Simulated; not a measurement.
Runs of the program on TiSi. Symmetry: Amm2, No. 38, orthorhombic system. The conventional cell has a = 3.799 Å, b = 3.613 Å, c = 4.279 Å, α = 90.00°, β = 90.00°, γ = 90.00°. Around Ti (site symmetry mm2) lie 8 Si at 2.62 to 2.90 Å and 4 Ti at 2.80 Å. Si (site symmetry mm2) is surrounded by 8 Ti at 2.62 to 2.90 Å and 4 Si at 2.80 Å. The cell comes from a database or a generator and needn't be the stable form of this composition.

| task | level | cell | cutoff (eV) | smearing | points for each segment of the path | gap on the mesh (eV) | pressure (GPa) | largest force (eV/Å) |
| --- | --- | --- | --- | --- | --- | --- | --- | --- |
| single point | PBE | as given | 420 | gaussian 0.016 eV | - | none | -0.1 | 0.05 |
| single point | PBE | as given | 420 | gaussian 0.012 eV | - | none | -0.1 | 0.05 |
| band structure | PBEsol | as given | 420 | fermi-dirac 0.05 eV | 14 | none | (a) | 0.04 |
| relaxation of cell and atoms | PBE | relaxed | 420 | fermi-dirac 0.05 eV | - | none | 0.0 | - |
| band structure | r2SCAN | as given | 500 | fermi-dirac 0.05 eV | 14 | none | -2.0 | 0.05 |

Alike in all rows: potentials or basis built-in PAW; no spin polarisation; k mesh 7 × 10 × 10.

Problem. Fill in the values left out.

Solution. (a) -4.5.

Caveats: the PAW data sets come from PBE, with cores solved anew for the run's functional, which leaves a small shift of forces and pressure (some runs); the plane-wave basis is chosen anew once the cell has moved, so the energies of steps on either side of that aren't comparable (some runs).

A gap of «none» marks a metal or a gap under the smearing width.

Wall-clock times with 2 atoms in the input: PBE single point (2 runs), 2.7 to 3.4 s each; PBEsol band structure, 5 s; r2SCAN band structure, 15 s; PBE cell relaxation, 20 s. They ran on 2 threads of Arm Neoverse V1. Launch command: `dft run input.yaml --threads 2 --pin off --max-ram 5632MiB --backend cpu --events-out ev --progress --plain --runs-dir out`. This isn't a like-for-like benchmark. The hosts were shared, and the program was a development build.
